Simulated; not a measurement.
# MgO (Fm-3m), zone-centre modes

Method: DFT PBEsol, scalar-relativistic, plane waves, PAW. Settings: plane waves to 420 eV, k-mesh 8×8×6 (Γ-centred), Gaussian smearing 0.05 eV. No spin polarisation.

Zero of the scan (relaxed at this level):

```yaml
crystal:
  lattice:
    - [0.00000, -2.10711, -2.10711]
    - [0.00000, 2.10711, -2.10711]
    - [4.21421, 0.00000, 0.00000]
  atoms:
    - { symbol: Mg, position: [0.50000, 0.50000, 0.50000] }
    - { symbol: Mg, position: [0.00000, 0.00000, 0.00000] }
    - { symbol: O, position: [0.50000, 0.50000, 0.00000] }
    - { symbol: O, position: [0.00000, 0.00000, 0.50000] }
```

Harmonic modes by finite displacements of 0.02 Å, without the LO–TO term. The cell doubles the primitive one, so its zone centre also holds the primitive cell's point q = (0, 1/2, 1/2).

Question: At this geometry, is the structure stable against these modes?

Answer: Yes: no mode is imaginary beyond 10 cm⁻¹, and only the three translations lie near zero.

Question: List the wavenumbers in cm⁻¹.

Answer: 0, 0, 0, 284, 284, 388, 388, 388, 415, 437, 437, 535.

Cost: 1 run of about 0.5 core-minutes, on Intel Xeon Processor @ 2.50GHz (Skylake/Cascade Lake) (shared hosts).